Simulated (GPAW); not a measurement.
## MgAl2C2: changing the functional

```
Al Mg C
1.0
     3.37700    0.00000    0.00000
    -1.68850    2.92457    0.00000
     0.00000    0.00000    5.81700
Al Mg C
2 1 2
Cartesian
  1.6885 0.9749 3.6222
  0.0000 1.9497 2.1948
  0.0000 0.0000 0.0000
  1.6885 0.9749 1.5438
  0.0000 1.9497 4.2732
```

The cell comes from a database or a generator and needn't be the form met in nature.

Kept alike: task band structure; k mesh 7 × 7 × 4; occupations fermi-dirac, width 0.05 eV; no spin polarisation. Program: GPAW, potentials by row: PAW data sets generated for this functional (BLYP, PBEsol); the program's PAW data sets (release 1.2.1) made for this functional (LDA), cutoff 800 eV. The mesh is that of the run's cell of 5 atoms. No spin-orbit coupling.

| run | band gap (eV) | pressure (GPa) |
| --- | --- | --- |
| A | 1.589 | -3.18 |
| B | 1.532 | 1.12 |
| C | 1.887 | 5.19 |

Pressure is positive in compression; the values hold the error of the finite cutoff, so their zero can differ a little from the energy's minimum. Gaps are the smaller of the mesh's and the band path's.

**Question.** The runs differ in the functional alone: BLYP; LDA; PBEsol. Which run is which?

**Answer.** Run A is LDA; run B is PBEsol; run C is BLYP. The band gap runs from 1.532 (PBEsol) to 1.887 eV (BLYP). The pressure runs from -3.18 (LDA) to 5.19 GPa (BLYP).

Wall time of the runs with 5 atoms in the input: PBEsol band structure, 1.7 min; BLYP band structure, 1.8 min; LDA band structure, 1.8 min. They ran on one thread of AMD EPYC 7R43 (Zen 3). The times give a sense of scale, and aren't a controlled comparison. The hosts were shared, so the times are rough.
